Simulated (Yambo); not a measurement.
# AlP (F-43m) in Yambo: convergence with bands in self energy

Aim: find how far bands in self energy must go before the results for AlP settle, at PBEsol. This setting moves, with any that are tied to it; all else stays.

Program: Yambo 5.3.0. These are calculated values, not measurements. Logs are shortened: lines on timing, memory, paths and dates and some standing lists are left out, and cuts for length are marked.

### Step 1. The crystal as given

It takes space group F-43m (No. 216, cubic). The conventional cell has a = 5.451 Å, b = 5.451 Å, c = 5.451 Å, α = 90.00°, β = 90.00°, γ = 90.00°. Around P (site symmetry -43m) lie 4 Al at 2.36 Å. Al (site symmetry -43m) is surrounded by 4 P at 2.36 Å.

### Step 2. With bands in self energy 24

Input file g0w03.in:

```
gw0
dyson
el_el_corr
rim_cut
HF_and_locXC
ppa
em1d
RandQpts= 1000000
RandGvec= 50 RL
EXXRLvcs= 44 Ry
VXCRLvcs= 44 Ry
Chimod= "HARTREE"
% BndsRnXp
 1 | 154 |
%
NGsBlkXp= 8 Ry
% LongDrXp
 1 | 1 | 1 |
%
PPAPntXp= 27.21138 eV
% GbndRnge
 1 | 24 |
%
GTermKind= "none"
DysSolver= "n"
ExtendOut
% QPkrange
 1 | 1 | 4 | 5 |
 13 | 13 | 4 | 5 |
%
```

Input file scf.in:

```
&CONTROL
  calculation = 'scf'
  prefix = 'pwscf'
  outdir = './tmp'
  pseudo_dir = './pseudo'
/
&SYSTEM
  ibrav = 0
  nat = 2
  ntyp = 2
  ecutwfc = 44
  nbnd = 9
  occupations = 'smearing'
  smearing = 'fd'
  degauss = 0.00367493
  force_symmorphic = .true.
/
&ELECTRONS
  conv_thr = 4d-10
  electron_maxstep = 120
  mixing_beta = 0.5
/
ATOMIC_SPECIES
P     30.9738 P.upf
Al    26.9815 Al.upf
CELL_PARAMETERS bohr
   0.0000000000    5.1504485527    5.1504485527
   5.1504485527    0.0000000000    5.1504485527
   5.1504485527    5.1504485527    0.0000000000
ATOMIC_POSITIONS bohr
P      7.7256728290    7.7256728290    7.7256728290
Al     0.0000000000    0.0000000000    0.0000000000
K_POINTS automatic
8 8 8 0 0 0
```

Input file nscf.in:

```
&CONTROL
  calculation = 'nscf'
  prefix = 'pwscf'
  outdir = './tmp'
  pseudo_dir = './pseudo'
/
&SYSTEM
  ibrav = 0
  nat = 2
  ntyp = 2
  ecutwfc = 44
  nbnd = 154
  occupations = 'fixed'
  force_symmorphic = .true.
/
&ELECTRONS
  conv_thr = 1d-08
  diago_full_acc = .true.
  diago_thr_init = 1d-06
/
ATOMIC_SPECIES
P     30.9738 P.upf
Al    26.9815 Al.upf
CELL_PARAMETERS bohr
   0.0000000000    5.1504485527    5.1504485527
   5.1504485527    0.0000000000    5.1504485527
   5.1504485527    5.1504485527    0.0000000000
ATOMIC_POSITIONS bohr
P      7.7256728290    7.7256728290    7.7256728290
Al     0.0000000000    0.0000000000    0.0000000000
K_POINTS automatic
6 6 6 0 0 0
```

Potentials or basis: PseudoDojo 0.4.1 SR PBEsol standard.

On the command line:

```console
OMP_NUM_THREADS=1 pw.x -in scf.in > scf.out
OMP_NUM_THREADS=1 pw.x -in nscf.in > nscf.out
cd tmp/pwscf.save; p2y; mv SAVE ../..; cd ../..
OMP_NUM_THREADS=1 yambo
mkdir -p g0w03; ln -s $PWD/g0w00/ndb.pp* g0w03/
mkdir -p g0w03; ln -s $PWD/g0w00/ndb.RIM g0w03/
OMP_NUM_THREADS=1 yambo -F g0w03.in -J g0w03 -C g0w03_out
```

The run converged. Its results:

```
Band gap on the k mesh, mean-field level          : 1.43 eV, indirect (least direct gap 3.21 eV)
Quasiparticle gap                                 : 2.21 eV
Least direct quasiparticle gap                    : 4.15 eV
Quasiparticle gap at Γ                            : 4.15 eV
Band gap of the same states before the correction : 1.43 eV
```

### Step 3. With bands in self energy 44

Input file g0w04.in:

```
gw0
dyson
el_el_corr
rim_cut
HF_and_locXC
ppa
em1d
RandQpts= 1000000
RandGvec= 50 RL
EXXRLvcs= 44 Ry
VXCRLvcs= 44 Ry
Chimod= "HARTREE"
% BndsRnXp
 1 | 154 |
%
NGsBlkXp= 8 Ry
% LongDrXp
 1 | 1 | 1 |
%
PPAPntXp= 27.21138 eV
% GbndRnge
 1 | 44 |
%
GTermKind= "none"
DysSolver= "n"
ExtendOut
% QPkrange
 1 | 1 | 4 | 5 |
 13 | 13 | 4 | 5 |
%
```

scf.in is that of step 2.

nscf.in is that of step 2.

Potentials or basis: PseudoDojo 0.4.1 SR PBEsol standard.

On the command line:

```console
OMP_NUM_THREADS=1 pw.x -in scf.in > scf.out
OMP_NUM_THREADS=1 pw.x -in nscf.in > nscf.out
cd tmp/pwscf.save; p2y; mv SAVE ../..; cd ../..
OMP_NUM_THREADS=1 yambo
mkdir -p g0w04; ln -s $PWD/g0w00/ndb.pp* g0w04/
mkdir -p g0w04; ln -s $PWD/g0w00/ndb.RIM g0w04/
OMP_NUM_THREADS=1 yambo -F g0w04.in -J g0w04 -C g0w04_out
```

Results (log left out):

```
Band gap on the k mesh, mean-field level          : 1.43 eV, indirect (least direct gap 3.21 eV)
Quasiparticle gap                                 : 2.29 eV
Least direct quasiparticle gap                    : 4.16 eV
Quasiparticle gap at Γ                            : 4.16 eV
Band gap of the same states before the correction : 1.43 eV
```

### Step 4. With bands in self energy 84

Input file g0w05.in:

```
gw0
dyson
el_el_corr
rim_cut
HF_and_locXC
ppa
em1d
RandQpts= 1000000
RandGvec= 50 RL
EXXRLvcs= 44 Ry
VXCRLvcs= 44 Ry
Chimod= "HARTREE"
% BndsRnXp
 1 | 154 |
%
NGsBlkXp= 8 Ry
% LongDrXp
 1 | 1 | 1 |
%
PPAPntXp= 27.21138 eV
% GbndRnge
 1 | 84 |
%
GTermKind= "none"
DysSolver= "n"
ExtendOut
% QPkrange
 1 | 1 | 4 | 5 |
 13 | 13 | 4 | 5 |
%
```

scf.in is that of step 3.

nscf.in is that of step 3.

On the command line:

```console
OMP_NUM_THREADS=1 pw.x -in scf.in > scf.out
OMP_NUM_THREADS=1 pw.x -in nscf.in > nscf.out
cd tmp/pwscf.save; p2y; mv SAVE ../..; cd ../..
OMP_NUM_THREADS=1 yambo
mkdir -p g0w05; ln -s $PWD/g0w00/ndb.pp* g0w05/
mkdir -p g0w05; ln -s $PWD/g0w00/ndb.RIM g0w05/
OMP_NUM_THREADS=1 yambo -F g0w05.in -J g0w05 -C g0w05_out
```

The run converged. Its results:

| Quantity | Value |
| --- | --- |
| Band gap on the k mesh, mean-field level | 1.43 eV, indirect (least direct gap 3.21 eV) |
| Quasiparticle gap | 2.36 eV |
| Least direct quasiparticle gap | 4.20 eV |
| Quasiparticle gap at Γ | 4.20 eV |
| Band gap of the same states before the correction | 1.43 eV |

### Step 5. With bands in self energy 154

Input file g0w01.in:

```
gw0
dyson
el_el_corr
rim_cut
HF_and_locXC
ppa
em1d
RandQpts= 1000000
RandGvec= 50 RL
EXXRLvcs= 44 Ry
VXCRLvcs= 44 Ry
Chimod= "HARTREE"
% BndsRnXp
 1 | 154 |
%
NGsBlkXp= 8 Ry
% LongDrXp
 1 | 1 | 1 |
%
PPAPntXp= 27.21138 eV
% GbndRnge
 1 | 154 |
%
GTermKind= "none"
DysSolver= "n"
ExtendOut
% QPkrange
 1 | 1 | 4 | 5 |
 13 | 13 | 4 | 5 |
%
```

scf.in is that of step 4.

nscf.in is that of step 4.

Potentials or basis: PseudoDojo 0.4.1 SR PBEsol standard.

On the command line:

```console
OMP_NUM_THREADS=1 pw.x -in scf.in > scf.out
OMP_NUM_THREADS=1 pw.x -in nscf.in > nscf.out
cd tmp/pwscf.save; p2y; mv SAVE ../..; cd ../..
OMP_NUM_THREADS=1 yambo
mkdir -p g0w01; ln -s $PWD/g0w00/ndb.pp* g0w01/
mkdir -p g0w01; ln -s $PWD/g0w00/ndb.RIM g0w01/
OMP_NUM_THREADS=1 yambo -F g0w01.in -J g0w01 -C g0w01_out
```

Yambo's report:

```text
[... sections 02.01 to 02.04 as in the set-up run ...]

  [02.05] Energies & Occupations
  ==============================

  [X] === General ===
  [X] Electronic Temperature                        :  0.000000  0.000000 [eV K]
  [X] Bosonic    Temperature                        :  0.000000  0.000000 [eV K]
  [X] Finite Temperature mode                       : no
  [X] El. density                                   :  0.19757E+24 [cm-3]
  [X] Fermi Level                                   :  5.024797 [eV]

  [X] === Gaps and Widths ===
  [X] Conduction Band Min                           :  1.425586 [eV]
  [X] Valence Band Max                              :  0.000000 [eV]
  [X] Filled Bands                                  :   4
  [X] Empty Bands                                   :    5  154
  [X] Direct Gap                                    :  3.214669 [eV]
  [X] Direct Gap localized at k                     :  1
  [X] Indirect Gap                                  :  1.425586 [eV]
  [X] Indirect Gap between kpts                     :   1  13
  [X] Last valence band width                       :  2.729203 [eV]
  [X] 1st conduction band width                     :  2.868201 [eV]

 [03] Transferred momenta grid and indexing
 ==========================================

 IBZ Q-points                                      :  16
 BZ  Q-points                                      :  216

 K/Q-points units:
 rlu = crystal or reduced units; cc = cartesian coordinates; iku = interal k-units

 Q [ 1]         [rlu]:  0.000000  0.000000  0.000000
 Q [ 2]         [rlu]:  0.73490E-19  0.73490E-19  0.16667
 Q [ 3]         [rlu]:  0.14698E-18  0.14698E-18  0.33333
 Q [ 4]         [rlu]: -0.12730E-16 -0.12730E-16 -0.50000
 Q [ 5]         [rlu]:  0.26707E-17  0.16667      0.16667
 Q [ 6]         [rlu]: -0.49303E-17  0.16667      0.33333
 Q [ 7]         [rlu]: -0.32612E-16  0.16667      0.50000
 Q [ 8]         [rlu]: -0.12730E-16  0.16667     -0.33333
 Q [ 9]         [rlu]: -0.14698E-18  0.16667     -0.16667
 Q [10]         [rlu]:  0.53413E-17  0.33333      0.33333
 Q [11]         [rlu]:  0.25754E-17  0.33333      0.50000
 Q [12]         [rlu]: -0.10302E-16  0.33333     -0.33333
 Q [13]         [rlu]: -0.80120E-17 -0.50000     -0.50000
 Q [14]         [rlu]:  0.166667  0.333333  0.500000
 Q [15]         [rlu]:  0.166667  0.333333 -0.333333
 Q [16]         [rlu]:  0.166667 -0.500000 -0.333333

 [04] Coloumb potential Random Integration (RIM)
 ===============================================

 Summary of Coulomb integrals for non-metallic bands |Q|[au] RIM/Bare

 Q [1] 0.100000E-4 0.995998 * Q [2] 0.176082 1.064955
 Q [5] 0.203322 1.063898 * Q [9] 0.287540 1.026684
 Q [6] 0.337171 1.019411 * Q [3] 0.352163 1.016875
 Q [10] 0.406643 1.013693 * Q [8] 0.443129 1.011233
 Q [14] 0.454641 1.010526 * Q [7] 0.498034 1.008771
 Q [11] 0.528245 1.008024 * Q [4] 0.528245 1.007943
 Q [12] 0.575080 1.006889 * Q [15] 0.601433 1.006278
 Q [13] 0.609965 1.006111 * Q [16] 0.642959 1.005434

 [05] Dipoles
 ============

  [05.01] Setup: observables and procedures
  =========================================
[... 52 lines left out ...]

 [xc] E_xc :  -2.479575 [Ha]
      E_xc :  -4.959149 [Ry]

  Local XC kind (lXC) : Perdew, Burke & Ernzerhof SOL(X)+Perdew, Burke & Ernzerhof SOL(C)
  Non-Local XC kind (nlXC) : Hartree-Fock

  Corrections @ K [1] :  [eV]
 <4|nlXC|4> = -13.95176  0.11965E-16 <4|lXC|4> = -11.79212  0.000000
 <5|nlXC|5> = -5.739982 -0.42697E-18 <5|lXC|5> = -10.11681  0.000000

  Corrections @ K [13] :  [eV]
 <4|nlXC|4> = -13.93850  0.61563E-17 <4|lXC|4> = -10.90697  0.18882E-15
 <5|nlXC|5> = -4.723336  0.24474E-17 <5|lXC|5> = -8.453800 -0.14751E-16

 [08] Dyson equation: Newton solver
 ==================================

  [08.01] G0W0 (W PPA)
  ====================

  [  GW  ] Bands range     :    1  154
  [GW/PPA] G damping       :  0.100000 [eV]

  QP @ state[ 1 ] K range:  1  1
  QP @ state[ 1 ] b range:   4   5
  QP @ state[ 2 ] K range:  13  13
  QP @ state[ 2 ] b range:   4   5
[... 51 lines left out ...]
   :: Time ordering fails/rest    :  0.500307
   :: Mean rel dev of PP cond     :  0.218974
   Current Q-pt index             :  14
   :: PP condition fails/total    :  0.225691
   :: Time ordering fails/rest    :  0.499966
   :: Mean rel dev of PP cond     :  0.225691
   Current Q-pt index             :  15
   :: PP condition fails/total    :  0.226224
   :: Time ordering fails/rest    :  0.499346
   :: Mean rel dev of PP cond     :  0.226227
   Current Q-pt index             :  16
   :: PP condition fails/total    :  0.222068
   :: Time ordering fails/rest    :  0.500240
   :: Mean rel dev of PP cond     :  0.222071

  [08.02] QP properties and I/O
  =============================

  Legend (energies in eV)
  - B  : Band       - Eo  : bare energy
  - E  : QP energy  - Z   : Renormalization factor
  - So : Sc(Eo)     - S   : Sc(E)
  - dSp: Sc derivative precision

  - lXC: Local XC (Perdew, Burke & Ernzerhof SOL(X)+Perdew, Burke & Ernzerhof SOL(C))
  -nlXC: non-Local XC (Hartree-Fock)

  QP [eV] @ K [1] (iku):  0.000000  0.000000  0.000000
   B=4 Eo=  0.00 E= -0.88 E-Eo= -0.88 Re(Z)=0.77 Im(Z)=-0.163240E-2 nlXC= -13.9518 lXC= -11.7921 So=  1.02218
   B=5 Eo=  3.21 E=  3.33 E-Eo=  0.12 Re(Z)=0.78 Im(Z)=-0.157496E-2 nlXC= -5.73998 lXC= -10.1168 So= -4.22853

  QP [eV] @ K [13] (iku): -0.500000  0.000000  0.000000
   B=4 Eo= -2.14 E= -3.09 E-Eo= -0.95 Re(Z)=0.76 Im(Z)=-0.109825E-2 nlXC= -13.9385 lXC= -10.9070 So=  1.78245
   B=5 Eo=  1.43 E=  1.50 E-Eo=  0.08 Re(Z)=0.80 Im(Z)=-0.154008E-2 nlXC= -4.72334 lXC= -8.45380 So= -3.63248

  [WR./g0w01//ndb.QP]-------------------------------------------------------------
   Lattice constants                                :  5.150449  5.150449  5.150449
   Coulomb cutoff potential                         : none
   Electronic Temperature                           :  0.000000 [K]
   Bosonic    Temperature                           :  0.000000 [K]
   Green`s function   energies                      : Perdew, Burke & Ernzerhof SOL(X)+Perdew, Burke & Ernzerhof SOL(C)
   wavefunctions                                    : Perdew, Burke & Ernzerhof SOL(X)+Perdew, Burke & Ernzerhof SOL(C)
   PPA    diel. fun.  energies                      : Perdew, Burke & Ernzerhof SOL(X)+Perdew, Burke & Ernzerhof SOL(C)
   wavefunctions                                    : Perdew, Burke & Ernzerhof SOL(X)+Perdew, Burke & Ernzerhof SOL(C)
   QP tot states                                    :   4
   GW solver                                        : Newton
   GW approximation                                 : PPA
   PPA imaginary Energy                             :  27.21138 ev
   RIM G`s                                          :   51
   RIM random pts                                   :  1000000
   dS/dw steps                                      :  2
   dS/dw step                                       :  0.100000 ev
   X G`s                                            :  137 used
   X G`s                                            :  137 disk
   X bands                                          :    1  154
   X poles                                          :  100.0000 o/o
   X e/h E range                                    : -1.000000 -1.000000 ev
   X Hxc Kernel                                     : HARTREE
   X BZ energy Double Grid                          : no
   X Optical Averaged directions                    : none
   Sc/G bands                                       :    1  154
   Sc/G damping                                     :  0.100000 ev
   Sc bands terminator                              : no
   Sx RL components                                 :  1411

   QP @ state[ 1 ] K range                          :  1  1
   QP @ state[ 1 ] b range                          :   4   5
   QP @ state[ 2 ] K range                          :  13  13
   QP @ state[ 2 ] b range                          :   4   5
   GF energies kind                                 : Perdew, Burke & Ernzerhof SOL(X)+Perdew, Burke & Ernzerhof SOL(C)
   GF WF`s kind                                     : Perdew, Burke & Ernzerhof SOL(X)+Perdew, Burke & Ernzerhof SOL(C)
   Xs energies kind                                 : Perdew, Burke & Ernzerhof SOL(X)+Perdew, Burke & Ernzerhof SOL(C)
   Xs WF`s kind                                     : Perdew, Burke & Ernzerhof SOL(X)+Perdew, Burke & Ernzerhof SOL(C)
```

Results:

* Band gap on the k mesh, mean-field level: 1.43 eV, indirect (least direct gap 3.21 eV)
* Quasiparticle gap: 2.38 eV
* Least direct quasiparticle gap: 4.21 eV
* Quasiparticle gap at Γ: 4.21 eV
* Band gap of the same states before the correction: 1.43 eV

### Step 6. Summary

```tsv
bands in self energy	quasiparticle gap at the points computed (eV)
24	2.214
44	2.289
84	2.356
154	2.382
```

Against the tightest run, the quasiparticle gap at the points computed stays within 0.05 eV from 84 on. The tightest run that finished is the yardstick and may itself not be fully converged.

Caveats: this version prints the column dSc/dw multiplied by 27.2.

Timing: 4 timed runs behind this (inputs of 2 atoms) needed 18 to 98 s of wall time each, on one thread of Arm Neoverse V1. The hosts were shared, so the times are rough. The ground-state runs before Yambo's aren't counted.
